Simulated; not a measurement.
**YVO4: single point with PBEsol**

Crystal: YVO4.

```xyz
12
Lattice="-3.5500 3.5500 3.1350 3.5500 -3.5500 3.1350 3.5500 3.5500 -3.1350" Properties=species:S:1:pos:R:3 pbc="T T T"
Y     0.0000    3.5500    1.5675
Y     0.0000    0.0000    0.0000
V     3.5500    0.0000    1.5675
V     0.0000    0.0000    3.1350
O     1.3490    0.0000    4.0755
O     3.5500    1.3490    2.5080
O     2.2010    3.5500    0.9405
O     3.5500   -1.3490    2.5080
O     4.8990    0.0000    0.6270
O     3.5500    2.2010   -0.9405
O     2.2010    0.0000    0.6270
O     0.0000    1.3490    2.1945
```

| Item | Value |
| --- | --- |
| Program | unnamed code |
| Task | single point |
| Functional | PBEsol |
| Potentials or basis | built-in PAW |
| Cutoff | 420 eV (not typed: the program's choice for these potentials) |
| k mesh | 6 × 6 × 6 |
| Occupations | fermi-dirac, width 0.05 eV |
| Spin | no spin polarisation |

| Property | Result |
| --- | --- |
| Pressure | 8.1 GPa |
| Largest force | 3.359 eV/Å |
| Band gap on the k mesh | 3.15 eV, direct |

Forces on the atoms (eV/Å):
```
Y    0.000  0.000  0.000
Y    0.000  0.000  0.000
V    0.000  0.000  0.000
V    0.000  0.000  0.000
O    2.095  0.000  2.625
O    0.000  2.095  2.625
O   -2.095  0.000  2.625
O    0.000 -2.095  2.625
O    2.095  0.000 -2.625
O    0.000 -2.095 -2.625
O   -2.095  0.000 -2.625
O    0.000  2.095 -2.625
```

Stress tensor (GPa, compression positive):
```
 7.09  0.00  0.00
 0.00  7.09  0.00
 0.00  0.00 10.26
```

Levels at points of the mesh, in eV from the valence-band top:
| k point | band 46 | band 47 | band 48 | band 49 | band 50 | band 51 |
| --- | --- | --- | --- | --- | --- | --- |
| (0.00, 0.00, 0.00) | -0.47 | -0.47 | 0.00 | 3.15 | 4.22 | 4.31 |
| (0.00, 0.00, -0.50) | -0.80 | -0.39 | -0.39 | 3.89 | 3.89 | 4.43 |
| (0.00, -0.50, 0.00) | -0.76 | -0.29 | -0.24 | 4.05 | 4.11 | 4.14 |
| (-0.50, -0.50, -0.50) | -1.10 | -0.80 | -0.80 | 4.20 | 4.20 | 4.66 |

It took 4.2 s on 4 threads of Intel(R) Xeon(R) Platinum 8259CL CPU @ 2.50GHz (Skylake/Cascade Lake) (shared host), peak memory 0.73 GiB.

Caveat: the pressure holds a Pulay correction of +0.6 GPa for the finite cutoff; the PAW data sets come from PBE, with cores solved anew for the run's functional, which leaves a small shift of forces and pressure; forces of over 1 eV/Å show positions far from the minimum, so gaps and moduli don't describe the material at rest. A k mesh can miss the band edges.
